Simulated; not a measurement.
**TaAl3 under changes of volume**

One of the cells (15.751 Å³/atom); the others are scaled copies at fixed shape and fractional positions:

```xyz
4
Lattice="-1.9206 1.9206 4.2701 1.9206 -1.9206 4.2701 1.9206 1.9206 -4.2701" Properties=species:S:1:pos:R:3 pbc="T T T"
Ta    0.0000    0.0000    4.2701
Al    1.9206    0.0000    2.1351
Al    0.0000    1.9206    2.1351
Al    0.0000    0.0000    0.0000
```

```yaml
Program: an electronic-structure code
Functional: LDA
Potentials_or_basis: built-in PAW
Cutoff: "420 eV (not typed: the program's choice for these potentials)"
k_mesh: 10 × 10 × 10
Occupations: fermi-dirac, width 0.05 eV
Spin: no spin polarisation
```

| volume (Å³/atom) | energy over the lowest point (meV/atom) | pressure (GPa) |
| --- | --- | --- |
| 14.806 | ? | ? |
| 15.121 | 0.00 | 0.8 |
| 15.436 | 1.42 | -2.1 |
| 15.751 | 8.29 | -4.8 |
| 16.066 | 20.06 | -7.1 |
| 16.381 | 36.26 | -9.3 |
| 16.696 | 56.42 | -11.2 |

Problem. What does the run at 14.806 Å³/atom give?

Solution. Energy over the lowest point 4.65 meV/atom; pressure 4.0 GPa.

Worked out: A Birch-Murnaghan fit of order 3 (a polynomial in V^(-2/3)) to the other rows has its minimum at 15.20 Å³/atom with B0 = V·E''(V) = 145 GPa and B' = 4.1 at fixed shape and positions, which overstates the stiffness. It gives 4.64 meV/atom at 14.806 Å³/atom, against the run's 4.65, and -dE/dV = 4.0 GPa, against 4.0.

Energies are extrapolated to zero smearing.

Caveats: the PAW data sets come from PBE, with cores solved anew for the run's functional, which leaves a small shift of forces and pressure.

Run times: 7 timed runs behind this (LDA single point; inputs of 4 atoms) took 3.1 to 4.4 s of wall time each (median 3.3 s), on 2 threads of Arm Neoverse V1. Launch command: `dft run input.yaml --threads 2 --pin off --max-ram 5632MiB --backend cpu --events-out ev --progress --plain --runs-dir out`. The hosts were shared, so the times are rough. The program was a development build.
